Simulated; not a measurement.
## Strain response of AlRh

Level of theory: DFT PBEsol, scalar-relativistic, plane waves, PAW. Settings: 420 eV cutoff, 14×14×14 k-mesh, Gaussian smearing of 0.10 eV, no spin polarisation.

The relaxed crystal:

```xyz
2
Lattice="2.9717 0.0000 0.0000 0.0000 2.9717 0.0000 0.0000 0.0000 2.9717" Properties=species:S:1:pos:R:3 pbc="T T T"
Al    0.0000    0.0000    0.0000
Rh    1.4859    1.4859    1.4859
```

Deformation: c alone is stretched, the rest of the cell is held and the atoms relax, all within the symmetry that the strain leaves. Energies are extrapolated to zero smearing. Stress is positive in compression, on the Cartesian axes of the cell above.

Strains computed: -4.5, -3.0, -1.5, +1.5, +3.0, +4.5 %.

(1) At which strain does the energy stand 3.2 meV/atom over the relaxed crystal with σxx = -2.12, σyy = -2.12, σzz = -4.82 GPa?

Results:

(1) +1.5 %.

Time and hardware: 7 of the runs behind this (PBEsol single point; inputs of 2 atoms) needed 2 to 4.1 s of wall time each (median 3.8 s), on one thread (processor not recorded). The program was a development build.
